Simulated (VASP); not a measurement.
Set up this calculation in VASP 6.6.1, as the native input.

```yaml
Task: relaxation of cell and atoms
Functional: r2SCAN
Potentials_or_basis: VASP PAW PBE potentials, release 64 (Pb_d, Zr_sv, O)
Cutoff: 600 eV
k_mesh: 6 × 6 × 6
Occupations: gaussian, width 0.02 eV
Spin: no spin polarisation
Ladder: gaps
Further_INCAR_settings: ALGO = Normal; EDIFF = 1e-06; IBRION = 2; EDIFFG = -0.02; NSW = 60; ISIF = 3
```

The structure of ZrPbO3 lies in POSCAR:

```
ZrPbO3
1.0
    4.2089330000      0.0000000000      0.0000000000
    0.0000000000      4.2089330000      0.0000000000
    0.0000000000      0.0000000000      4.2089330000
Pb Zr O
1 1 3
Direct
    0.5000000000      0.5000000000      0.5000000000
    0.0000000000      0.0000000000      0.0000000000
    0.0000000000      0.5000000000      0.0000000000
    0.0000000000      0.0000000000      0.5000000000
    0.5000000000      0.0000000000      0.0000000000
```

The cell is a database's computed one.

These files were run (other wordings do the same):

INCAR

```
SYSTEM = ZrPbO3
ALGO = Normal
EDIFF = 1E-6
EDIFFG = -0.02
ENCUT = 600
IBRION = 2
ISIF = 3
ISMEAR = 0
KPAR = 2
LASPH = .TRUE.
LCHARG = .FALSE.
LMIXTAU = .TRUE.
LREAL = .FALSE.
LWAVE = .FALSE.
METAGGA = R2SCAN
NELM = 100
NSW = 60
PREC = Accurate
SIGMA = 0.02
```

KPOINTS

```
k-points
0
G
  6 6 6
  0 0 0
```

Potentials or basis: VASP PAW PBE potentials, release 64 (Pb_d, Zr_sv, O).

Launch:

```bash
$ cat potpaw_PBE.64/Pb_d/POTCAR potpaw_PBE.64/Zr_sv/POTCAR potpaw_PBE.64/O/POTCAR > POTCAR
$ mpirun -np 2 vasp_std > vasp.out
```

It gave:

```json
{
 "Relaxed volume": "14.41 Å³/atom",
 "Relaxed cell": "a = 4.161 Å, b = 4.161 Å, c = 4.161 Å, α = 90.00°, β = 90.00°, γ = 90.00°",
 "Space group after relaxing (to 0.05 Å)": "Pm-3m (No. 221)",
 "Energy gained by relaxing": "9.1 meV/atom",
 "Ionic steps": "3",
 "Pressure after relaxing": "0.0 GPa",
 "Band gap on the k mesh": "2.84 eV, indirect (least direct gap 2.88 eV)"
}
```

Caveat: the PAW data sets were made with another functional, which shifts forces and pressure a little; spin-orbit coupling is left out, which as a rule narrows the gap of such compounds by several tenths of an eV.

It took 3.2 min on 2 MPI ranks on Intel(R) Xeon(R) Platinum 8488C (Sapphire Rapids), on a shared host, peak memory 0.26 GiB a rank.
